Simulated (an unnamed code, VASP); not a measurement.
Two plane-wave programs on Ca

File INCAR:

```
AGGAC = 1.0
AGGAX = 1.0
ALDAC = 0.0
ALDAX = 1.0
ALGO = Normal
EDIFF = 1E-7
EDIFFG = -0.005
ENCUT = 600
GGA = B5
IBRION = 2
ISIF = 3
ISMEAR = -1
IVDW = 12
LASPH = T
LCHARG = F
LREAL = F
LWAVE = F
NELM = 60
NSW = 40
PREC = Accurate
SIGMA = 0.05
VDW_A1 = 0.4298
VDW_A2 = 4.2359
VDW_S6 = 1.0
VDW_S8 = 2.6996
```

File KPOINTS:

```
k-points
0
Gamma
  8 8 8
```

The input POSCAR:

```
Ca
1.0
   -2.2400000000      2.2400000000      2.2400000000
    2.2400000000     -2.2400000000      2.2400000000
    2.2400000000      2.2400000000     -2.2400000000
Ca
1
Direct
    0.0000000000      0.0000000000      0.0000000000
```

The input input.yaml:

```yaml
crystal:
  lattice:
    - [-2.24, 2.24, 2.24]
    - [2.24, -2.24, 2.24]
    - [2.24, 2.24, -2.24]
  atoms:
    - { symbol: Ca, position: [0.0, 0.0, 0.0] }
hamiltonian:
  xc: blyp
  pseudopotentials: { kind: paw }
  dispersion: d3bj
kpoints:
  mp_grid: { grid: [8, 8, 8] }
scf:
  occupations: { method: fermi_dirac, width: 0.05 }
output:
  forces: true
  stress: true
  eigenvalues: true
  write_density: true
  write_potential: true
  elf: true
  volumetric_format: npy
relax:
  f_tol: 0.01
  max_steps: 40
  cell: { stress_tol: 0.05 }
```

This isn't the form of Ca at room conditions, which is fcc.

Alike in both runs: task relaxation of cell and atoms; functional BLYP; dispersion D3(BJ); k mesh 8 × 8 × 8; occupations fermi-dirac, width 0.05 eV; no spin polarisation.

|  | VASP | unnamed code |
| --- | --- | --- |
| version | VASP 6.6.1 | unnamed code |
| potentials or method | VASP PAW PBE potentials, release 64 (Ca_sv) | unnamed-code PAW |
| plane-wave cutoff (eV) | 600 | 420 |
| valence electrons in the cell | 10 | 10 |

```tsv
	VASP	unnamed code	unnamed code less VASP
gap on the k mesh at the Fermi level, each at its own relaxed structure (eV)	none	none	-
relaxed volume (Å³/atom)	36.98	36.94	-0.033
relaxed cell length with the largest relative difference (Å)	3.635	3.634	-0.0011
energy change over the relaxation (meV/atom)	-75	-76	-1.8
```

A gap of «none» marks a metal or a gap that the smearing closes.

Caveats: the volume moved by over 15 %; pairwise dispersion overbinds metals, which lowers pressure and volume; the PAW data sets were made with another functional, which shifts forces and pressure a little (VASP); the plane-wave basis is chosen anew once the cell has moved, so the energies of steps on either side of that aren't comparable (unnamed code); the PAW data sets come from PBE, with cores solved anew for the run's functional, which leaves a small shift of forces and pressure (unnamed code).

How long it took:

|  | VASP | unnamed code |
| --- | --- | --- |
| wall time | not given | 2.7 s |
| run on | 1 core | 2 threads |
| processor | Intel Xeon 6975P-C (Granite Rapids) | Arm Neoverse V2 |
| launch command | `mpirun -np 1 vasp_std > vasp.out` | `dft run input.yaml --threads 2 --pin off --max-ram 5632MiB --backend cpu --events-out ev --progress --plain --runs-dir out` |

Each run was timed once on a host shared with other jobs, which can slow it. The unnamed code's time covers its whole relaxation, of 6 steps. The unnamed code was a development build. These times show the scale of the cost.
